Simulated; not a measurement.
# KScBP₂HO₉: what a change does to the field gradients

Base: a refined structure from the COD whose atoms were relaxed with PBE, the cell held.

```
CELL_PARAMETERS angstrom
5.26960 0.00000 0.00000
0.48104 8.25990 0.00000
1.49983 0.17426 8.25200
ATOMIC_POSITIONS crystal
K 0.72008 0.32257 0.11792
K 0.27992 0.67743 0.88208
Sc 0.27844 0.19652 0.80094
Sc 0.72156 0.80348 0.19906
B 0.10596 0.26790 0.43999
B 0.89404 0.73210 0.56001
H 0.40552 0.11941 0.47678
H 0.59448 0.88059 0.52322
P 0.19476 0.57327 0.30036
P 0.80524 0.42673 0.69964
P 0.21320 0.05906 0.19176
P 0.78680 0.94094 0.80824
O 0.03388 0.41036 0.79064
O 0.96612 0.58964 0.20936
O 0.02503 0.15269 0.33117
O 0.97497 0.84731 0.66883
O 0.06762 0.91710 0.14932
O 0.93238 0.08290 0.85068
O 0.13242 0.66382 0.46509
O 0.86758 0.33618 0.53491
O 0.27642 0.17890 0.04692
O 0.72358 0.82110 0.95308
O 0.26189 0.39148 0.33959
O 0.73811 0.60852 0.66041
O 0.27418 0.18772 0.54443
O 0.72582 0.81228 0.45557
O 0.44215 0.63421 0.19920
O 0.55785 0.36579 0.80080
O 0.46502 0.00553 0.25462
O 0.53498 0.99447 0.74538
```

Atom numbers follow the list; atoms alike are taken as one site, whose name carries the number of the first.

Level of theory: DFT, PBE, plane waves and PAW, scalar-relativistic, 420 eV cutoff, Γ-centred 4×3×3 k-points, Fermi–Dirac smearing 0.02 eV.

Gradients in 10²¹ V/m², for some of the sites:

```json
{"site": "K", "atoms": "1, 2", "V_zz base": "0.98", "η base": "0.86", "V_zz variant": "0.94", "η variant": "0.87"}
{"site": "Sc", "atoms": "3, 4", "V_zz base": "1.19", "η base": "0.65", "V_zz variant": "1.14", "η variant": "0.83"}
{"site": "H", "atoms": "7, 8", "V_zz base": "3.87", "η base": "0.11", "V_zz variant": "3.78", "η variant": "0.11"}
{"site": "P9", "atoms": "9, 10", "V_zz base": "2.39", "η base": "0.95", "V_zz variant": "2.18", "η variant": "0.98"}
{"site": "P11", "atoms": "11, 12", "V_zz base": "2.30", "η base": "0.29", "V_zz variant": "2.23", "η variant": "0.34"}
{"site": "O13", "atoms": "13, 14", "V_zz base": "8.56", "η base": "0.24", "V_zz variant": "8.93", "η variant": "0.21"}
{"site": "O15", "atoms": "15, 16", "V_zz base": "11.38", "η base": "0.60", "V_zz variant": "11.34", "η variant": "0.62"}
{"site": "O17", "atoms": "17, 18", "V_zz base": "9.14", "η base": "0.19", "V_zz variant": "9.36", "η variant": "0.18"}
{"site": "O19", "atoms": "19, 20", "V_zz base": "12.30", "η base": "0.37", "V_zz variant": "12.29", "η variant": "0.38"}
{"site": "O21", "atoms": "21, 22", "V_zz base": "8.87", "η base": "0.11", "V_zz variant": "8.90", "η variant": "0.11"}
{"site": "O23", "atoms": "23, 24", "V_zz base": "11.87", "η base": "0.48", "V_zz variant": "11.86", "η variant": "0.49"}
{"site": "O25", "atoms": "25, 26", "V_zz base": "-12.82", "η base": "0.85", "V_zz variant": "-12.89", "η variant": "0.85"}
{"site": "O27", "atoms": "27, 28", "V_zz base": "9.04", "η base": "0.25", "V_zz variant": "9.35", "η variant": "0.23"}
{"site": "O29", "atoms": "29, 30", "V_zz base": "8.62", "η base": "0.28", "V_zz variant": "8.98", "η variant": "0.28"}
```

Problem. Which change was made?
A. volume scaled by 0.98, ions at fixed fractional positions
B. atom 28 (O) moved by 0.10 Å along (-0.050, 0.086, 0.011) Å
C. x stretched by 1 %, ions at fixed fractional positions
D. volume scaled by 1.03, ions at fixed fractional positions

Solution. C. The largest change of V_zz is on O13, from 8.56 to 8.93. In per cent, |V_zz| changes by -4 on K, -4 on Sc, -2 on H, -9 to -3 on P, 0 to +4 on O (all sites that start above 0.5). Where |V_zz| stays above 0.1, η moves most on Sc, from 0.65 to 0.83. The table leaves out 1 of the 15 sites, with |V_zz| up to 0.30; their tensors move by 0.03 at most along any direction. The statements above cover all sites.

For the variant: The atoms aren't relaxed in the changed cell (largest force 0.4 eV/Å).

Cost: 5 timed runs behind this (inputs of 30 atoms) took 51 s to 5.1 min of wall time each (median 58 s), on one thread of Intel Xeon Platinum 8559C (Emerald Rapids). Launch command: `dft run input.yaml --threads 1 --pin off --max-ram 3072MiB --backend cpu --events-out ev --progress --plain --runs-dir out`. The hosts were shared with other jobs. The program was a development build.
